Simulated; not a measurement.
Rb2ZrF6 (started from an entry of an open crystallographic database), relaxed with r2SCAN. Space group P-3m1 (No. 164), trigonal; a = 6.121 Å, c = 4.768 Å in the conventional setting, 17.19 Å³ an atom. Rb has 12 F at 2.89–3.14 Å; Zr has 6 F at 2.02 Å; F has 1 Zr at 2.02 Å and 4 Rb at 2.89–3.14 Å.

```yaml
crystal:
  lattice:
    - [6.12098, 0.00000, 0.00000]
    - [-3.06049, 5.30093, 0.00000]
    - [0.00000, 0.00000, 4.76781]
  atoms:
    - { symbol: Rb, position: [0.33333, 0.66667, 0.69772] }
    - { symbol: Rb, position: [0.66667, 0.33333, 0.30228] }
    - { symbol: Zr, position: [0.00000, 0.00000, 0.00000] }
    - { symbol: F, position: [0.15927, 0.84073, 0.23090] }
    - { symbol: F, position: [0.15927, 0.31855, 0.23090] }
    - { symbol: F, position: [0.68145, 0.84073, 0.23090] }
    - { symbol: F, position: [0.84073, 0.15927, 0.76910] }
    - { symbol: F, position: [0.31855, 0.15927, 0.76910] }
    - { symbol: F, position: [0.84073, 0.68145, 0.76910] }
```

The questions ask for values computed with an electronic-structure code on this geometry. No magnetic order and no zero-point or thermal motion.

Question: Is there a gap with r2SCAN, and of what kind?

Answer: r2SCAN gives an indirect gap of 7.62 eV, from k = (0, 0.281, -0.323) to Γ; the least direct gap is 7.63 eV at Γ. Least and direct gap differ so little that the kind isn't settled.

Question: What does PBE+SOC give for the gap (6×6×6 mesh)?

Answer: The PBE+SOC gap is indirect, 6.96 eV (k = (0, 0.281, -0.323) to Γ), below the direct gap of 6.97 eV at Γ. Least and direct gap differ so little that the kind isn't settled. The gap differs by -0.66 eV from r2SCAN's.

Question: How does the gap change from r2SCAN to PBE0 (6×6×4)?

Answer: PBE0 gives an indirect gap of 9.93 eV, from k = (0, 0.281, -0.323) to Γ; the least direct gap is 9.94 eV at Γ. Least and direct gap differ so little that the kind isn't settled. The gap differs by +2.31 eV from r2SCAN's.

Question: How strongly does the crystal screen a field with clamped ions (r2SCAN)?

Answer: ε∞: 2.17 along x and y, 2.12 along z. Born charges, averaged over directions: Rb +1.27, Zr +4.35, F -1.15 e.

Question: What do these levels agree on?

Answer: Direct and least gap lie within 0.04 eV at some levels, so the kind of gap isn't settled.

Only the levels marked +SOC include spin-orbit coupling.

Where an edge lies off the special points, it is a point of the mesh or the k point where a search put PBE's edge or least direct gap, reused for the other functionals, whose own edges may lie a little apart.

Coordinates of k points refer to the reciprocal vectors of the primitive cell of the runs.

The meshes of the hybrids are coarse, so their gaps aren't converged to the digits shown.

PBE's own run along the path (6.98 eV) came before the search for the edges and missed one, so it isn't listed.

Cost: 8 timed runs behind this (inputs of 9 atoms) took 4.2 s to 2.9 min of wall time each (median 42 s), on 2 threads of AMD EPYC 7R13 (Zen 3), plus one NVIDIA H100 GPU for 3 of the runs. Among them: PBE band structure, 9.6 s on 2 threads; r2SCAN single point, 10 s on 2 threads; r2SCAN relaxation, 42 s on 2 threads; PBE relaxation, 42 s on 2 threads; PBE0 single point, 2.9 min on one NVIDIA H100 GPU, with 2 threads. The times give a sense of scale, and aren't a controlled comparison. The hosts were shared, so the times are rough. The program was a development build.
